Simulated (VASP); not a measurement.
# BeTe: levels at Γ with a hybrid functional

BeTe, F-43m (no. 216), 2 atoms in the cell. HF with LDA correlation; PAW potentials Te, Be (PBE set).

Exchange at q = 0: truncated.

## Input

INCAR.step1:
```
ALGO = Normal
EDIFF = 1E-5
ENCUT = 300
GGA = PE
GGA_COMPAT = False
ISIF = 2
ISMEAR = 0
KPAR = 4
LASPH = True
LCHARG = False
LREAL = False
LWAVE = True
NBANDS = 11
NELM = 150
PREC = Accurate
SIGMA = 0.02
```

INCAR.step2:
```
AEXX = 1.0
AGGAC = 0.0
ALDAC = 1.0
ALGO = Normal
EDIFF = 1E-6
ENCUT = 300
GGA = CA
GGA_COMPAT = False
HFRCUT = -1
ISIF = 2
ISMEAR = 0
ISTART = 1
KPAR = 4
LASPH = True
LCHARG = False
LHFCALC = True
LMAXFOCK = 2
LREAL = False
LWAVE = False
NBANDS = 11
NELM = 150
PREC = Accurate
PRECFOCK = Normal
SIGMA = 0.02
```

KPOINTS:
```
Automatic mesh
0
Gamma
  8 8 8
  0 0 0
```

POSCAR:
```
BeTe
1.0
    0.0000000000      2.7700000000      2.7700000000
    2.7700000000      0.0000000000      2.7700000000
    2.7700000000      2.7700000000      0.0000000000
Te Be
1 1
Direct
    0.7500000000      0.7500000000      0.7500000000
    0.0000000000      0.0000000000      0.0000000000
```

Commands (each step's output is kept before the next begins):
```
cat potpaw_PBE.64/Te/POTCAR potpaw_PBE.64/Be/POTCAR > POTCAR
cp INCAR.step1 INCAR
mpirun -np 4 vasp_std > vasp.out
cp INCAR.step2 INCAR
mpirun -np 4 vasp_std > vasp.out
```

## Result

- Direct gap at Γ (eV): 8.87
- Width of the valence levels at Γ (eV): 16.91
- Gap on the mesh (eV): 8.01

VASP 6.6.1 took 584 s on 4 cores (Intel Xeon Platinum 8259CL @ 2.50GHz (Skylake/Cascade Lake)), a shared host.
